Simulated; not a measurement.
**What strain does to SrCd2P2 (P-3m1)**

A 5-atom cell of SrCd2P2 (P-3m1) from a materials database, relaxed with r2SCAN in a PAW code. It is trigonal, P-3m1 (No. 164); conventional cell a = 4.356 Å, c = 7.300 Å, 23.99 Å³ an atom. Around Sr lie 6 P at 3.13 Å; around Cd lie 4 P at 2.64–2.78 Å; around P lie 4 Cd at 2.64–2.78 Å and 3 Sr at 3.13 Å.

The axes x, y and z are those of this cell:
```yaml
crystal:
  lattice:
    - [4.35626, 0.00000, 0.00000]
    - [-2.17813, 3.77264, 0.00000]
    - [0.00000, 0.00000, 7.30000]
  atoms:
    - { symbol: Sr, position: [0.00000, 0.00000, 0.00000] }
    - { symbol: Cd, position: [0.33333, 0.66667, 0.63484] }
    - { symbol: Cd, position: [0.66667, 0.33333, 0.36516] }
    - { symbol: P, position: [0.66667, 0.33333, 0.74559] }
    - { symbol: P, position: [0.33333, 0.66667, 0.25441] }
```

Unstrained: PBE gives a direct gap of 0.756 eV at Γ. With r2SCAN the gap is 1.222 eV and direct, at Γ. With HSE06 the gap is 1.484 eV and direct, at Γ. Meshes: PBE 12×12×4, r2SCAN 12×12×4, HSE06 6×6×2. Strains are changes of length per length. After each strain the atoms were relaxed again with r2SCAN in this cell and within any symmetry left, so distortions that break it or need a larger cell weren't tested; points keep the names that they have in the unstrained zone. Spin-unpolarised throughout; all numbers are computed.

Changes of the least gap in eV (an overlap counts as a negative gap):
```tsv
strain	volume change (%)	space group	PBE	r2SCAN	HSE06	energy rise, r2SCAN (meV/atom)
isotropic -1.71 % on every length	-5.0	P-3m1	+0.170	+0.180	+0.197	12.4
biaxial -4.32 % in x and y, z held	-8.5	P-3m1	+0.115	+0.099	+0.131	48.7
uniaxial +5.44 % along z	+5.4	P-3m1	-0.262	-0.281	-0.303	19.8
```

Isotropic -1.71 % on every length. HSE06: the gap goes from 1.484 to 1.681 eV (+0.197 eV); with r2SCAN the top three valence levels at Γ, grouped 2+1 from the top over 92 meV, become 2+1 over 137 meV. Stress change with r2SCAN, compression positive: xx +3.62, yy +3.62, zz +3.10 GPa. For HSE06, dE_g/d ln V = -3.8 eV over this step.

Biaxial -4.32 % in x and y, z held. HSE06: the gap goes from 1.484 to 1.615 eV (+0.131 eV); with r2SCAN the top three valence levels at Γ, grouped 2+1 from the top over 92 meV, become 2+1 over 396 meV. Stress change with r2SCAN, compression positive: xx +8.38, yy +8.38, zz +3.49 GPa.

Uniaxial +5.44 % along z, other directions held. HSE06: the gap goes from 1.484 to 1.181 eV (-0.303 eV); with r2SCAN the top three valence levels at Γ, grouped 2+1 from the top over 92 meV, become 2+1 over 303 meV. Stress change with r2SCAN, compression positive: xx -1.41, yy -1.41, zz -4.69 GPa.

Spin-orbit coupling is left out.

The meshes of the hybrids are coarse, so their gaps aren't converged to the digits shown.

The splittings at Γ are without spin-orbit coupling, which regroups them where it is of like size.

Wall-clock times with 5 atoms in the input: PBE single point (4 runs), 5.2 to 6.9 s each; r2SCAN single point (4 runs), 12 to 13 s each; HSE06 single point (4 runs), 57 to 65 s each. They ran on 4 threads of Arm Neoverse V1. Launch command: `dft run input.yaml --threads 4 --pin off --max-ram 4608MiB --backend cpu --events-out ev --progress --plain --runs-dir out`. Each time covers all that its run computed. The hosts were shared, so the times are rough. The program was a development build.
